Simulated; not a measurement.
Crystal: PIr2.

```
Ir P
1.0
     0.00000    2.76750    2.76750
     2.76750    0.00000    2.76750
     2.76750    2.76750    0.00000
Ir P
2 1
Direct
  0.75000 0.75000 0.75000
  0.25000 0.25000 0.25000
  0.00000 0.00000 0.00000
```

```yaml
Program: an electronic-structure code
Task: relaxation of cell and atoms
Functional: RPBE
Dispersion: D3(BJ)
Potentials_or_basis: built-in PAW
Cutoff: "420 eV (not typed: the program's choice for these potentials)"
k_mesh: 8 × 8 × 8
Occupations: fermi-dirac, width 0.05 eV
Spin: no spin polarisation
```

At the start: volume 14.13 Å³/atom.

Question: How do energy, volume and symmetry change on relaxing?

Answer: It ends after 6 steps and the volume is 12.99 Å³/atom (-8.0 %); space group Fm-3m (No. 225, to 0.05 Å).

Step by step:
```
step  energy change (eV)  largest force (eV/Å)  volume (Å³)
   1              0.0000                0.0000        42.39
   2             -0.2396                0.0000        37.55
   3             -0.3051                0.0000        39.22
   4             -0.3068                0.0000        39.00
   5             -0.3069                0.0000        38.98
   6             -0.3047                0.0000        38.98
```

Final structure:
```
Ir P
1.0
     0.00000    2.69121    2.69121
     2.69121    0.00000    2.69121
     2.69121    2.69121    0.00000
Ir P
2 1
Direct
  0.75000 0.75000 0.75000
  0.25000 0.25000 0.25000
  0.00000 0.00000 0.00000
```

Caveat: the plane-wave basis is chosen anew once the cell has moved, so the energies of steps on either side of that aren't comparable; pairwise dispersion overbinds metals, which lowers pressure and volume; the PAW data sets come from PBE, with cores solved anew for the run's functional, which leaves a small shift of forces and pressure.

Time and hardware: the RPBE+D3(BJ) cell relaxation behind this (3 atoms in its input) took 2.1 s of wall time on 2 threads of AMD EPYC 9R45 (Zen 5), with a peak memory of 0.4 GiB. Launch command: `dft run input.yaml --threads 2 --pin off --max-ram 5632MiB --backend cpu --events-out ev --progress --plain --runs-dir out`. The host was shared with other jobs. The program was a development build.
